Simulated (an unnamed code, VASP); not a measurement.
## GaAs: VASP beside the unnamed code

```
As Ga
1.0
     3.99359    0.00000    0.00000
    -1.99680    3.45855    0.00000
     0.00000    0.00000    6.58611
As Ga
2 2
Direct
  0.66667 0.33333 0.87402
  0.33333 0.66667 0.37402
  0.66667 0.33333 0.49998
  0.33333 0.66667 0.99998
```

Measurements of this composition are mostly on another form, of space group No. 216.

Alike in both runs: task relaxation of cell and atoms; functional revPBE; dispersion D3(BJ); k mesh 8 × 8 × 4; occupations fermi-dirac, width 0.05 eV; no spin polarisation.

```csv
,VASP,unnamed code
version,VASP 6.6.1,unnamed code
potentials or method,"VASP PAW PBE potentials, release 64 (As, Ga_d)",unnamed-code PAW
plane-wave cutoff (eV),600,420
valence electrons in the cell,36,56
```

|  | VASP | unnamed code | unnamed code less VASP |
| --- | --- | --- | --- |
| relaxed volume (Å³/atom) | 22.59 | 22.54 | -0.048 |
| relaxed cell length with the largest relative difference (Å) | 3.985 | 3.981 | -0.0038 |

The two sets of potentials don't hold the same shells in valence.

Caveats: the PAW data sets were made with another functional, which shifts forces and pressure a little (VASP); the plane-wave basis is chosen anew once the cell has moved, so the energies of steps on either side of that aren't comparable (unnamed code); the PAW data sets come from PBE, with cores solved anew for the run's functional, which leaves a small shift of forces and pressure (unnamed code). revPBE gaps usually lie below the measured ones, often by a third to a half. A k mesh can miss the band edges.

How long it took:

- unnamed code: 23 s of wall time on 2 threads of an Intel Xeon at 2.5 GHz (Skylake/Cascade Lake), started by `dft run input.yaml --threads 2 --pin off --max-ram 5632MiB --backend cpu --events-out ev --progress --plain --runs-dir out`.

Each run was timed once on a host shared with other jobs, which can slow it. The unnamed code's time covers its whole relaxation, of 4 steps. The unnamed code was a development build. These times show the scale of the cost.
